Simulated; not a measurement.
Input and command of a calculation (plane waves; scalar-relativistic PAW potentials unless the input names others):

```yaml
crystal:
  lattice:
    - [3.1877281262, 0.0, 0.0]
    - [-1.5938640631, 2.7606535377, 0.0]
    - [0.0, 0.0, 27.8430169302]
  atoms:
    - { symbol: Mg, position: [0.6666666667, 0.3333333333, 0.2693673613] }
    - { symbol: Mg, position: [0.3333333333, 0.6666666667, 0.3618169674] }
    - { symbol: Mg, position: [0.6666666667, 0.3333333333, 0.4537751969] }
    - { symbol: Mg, position: [0.3333333333, 0.6666666667, 0.5462248031] }
    - { symbol: Mg, position: [0.0, 0.0, 0.6386744092] }
    - { symbol: Mg, position: [0.3333333333, 0.6666666667, 0.7306326387] }
basis:
  ecutwfc: 500
kpoints:
  mp_grid: { grid: [12, 12, 1] }
hamiltonian:
  xc: r2scan
scf:
  occupations: { method: gaussian, width: 0.1 }
  conv_thr: 0.3
  max_iter: 50
output:
  forces: true
  eigenvalues: true
  stress: true
efield:
  axis: 3
  dipole_correction: true
  ramp_width: 0.04
```

```bash
dft run input.yaml --threads 1 --pin off --max-ram 3072MiB --backend cpu --events-out ev --progress --plain --runs-dir out
```

Task: What is wrong with this input?

Result: The program refuses it, because of a keyword of another program (scf.conv_thr: not typed → 0.3). Without that key it is accepted.

Abridged log:
```
Error: YAML parse error: error: line 21 column 3: unknown field `conv_thr`, expected one of max_iter, algorithm, n_extra_bands, self_checks, convergence, lower_state_search, omitted_lower_state_checks, lower_solution_reach, mixing, occupations, eigensolver, initial_density, exx
  --> <input>:21:3
   |
19 | scf:
20 |   occupations: { method: gaussian, width: 0.1 }
21 |   conv_thr: 0.3
   |   ^ unknown field `conv_thr`, expected one of max_iter, algorithm, n_extra_bands, self_checks, convergence, lower_state_search, omitted_lower_state_checks, lower_solution_reach, mixing, occupations, eigensolver, initial_density, exx
22 |   max_iter: 50
23 | output:
   |
```